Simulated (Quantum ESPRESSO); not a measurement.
Crystal: TaC.

```
CELL_PARAMETERS angstrom
0.00000 2.22300 2.22300
2.22300 0.00000 2.22300
2.22300 2.22300 0.00000
ATOMIC_POSITIONS crystal
Ta 0.00000 0.00000 0.00000
C 0.50000 0.50000 0.50000
```

Base run:

| Quantity | Value |
| --- | --- |
| Program | Quantum ESPRESSO 7.5 |
| Functional | LDA |
| Potentials or basis | SG15 PBE 1.2 |
| Cutoff | 1197 eV |
| Density cutoff | 4789 eV |
| k mesh | 10 × 10 × 10 |
| Occupations | fermi-dirac, width 0.05 eV |
| Spin | no spin polarisation |

Its results: band gap on the k mesh none (metal or under the smearing width); pressure -12.3 GPa.

Q: After a change of settings the same cell gave: band gap on the k mesh none (metal or under the smearing width); pressure 1.9 GPa. Which change was it?
A. functional from LDA to optB88-vdW
B. functional from LDA to PBE
C. functional from LDA to SCAN; k mesh from 10 × 10 × 10 to 8 × 8 × 8
D. functional from LDA to rSCAN; k mesh from 10 × 10 × 10 to 8 × 8 × 8

A: A.

Caveats: the potentials were made for another functional, which shifts forces and pressure; spin-orbit coupling is left out, which moves the levels of the heavy elements.

Cost: 10 timed runs behind this (inputs of 2 atoms) took 46 s to 8.3 min of wall time each (median 49 s), on one thread of AMD EPYC 7B13 (Zen 3). Among them: LDA band structure, 49 s; PBE band structure, 50 s; SCAN band structure, 7.7 min; rSCAN band structure, 8.3 min. The times give a sense of scale, and aren't a controlled comparison. The hosts were shared with other jobs.
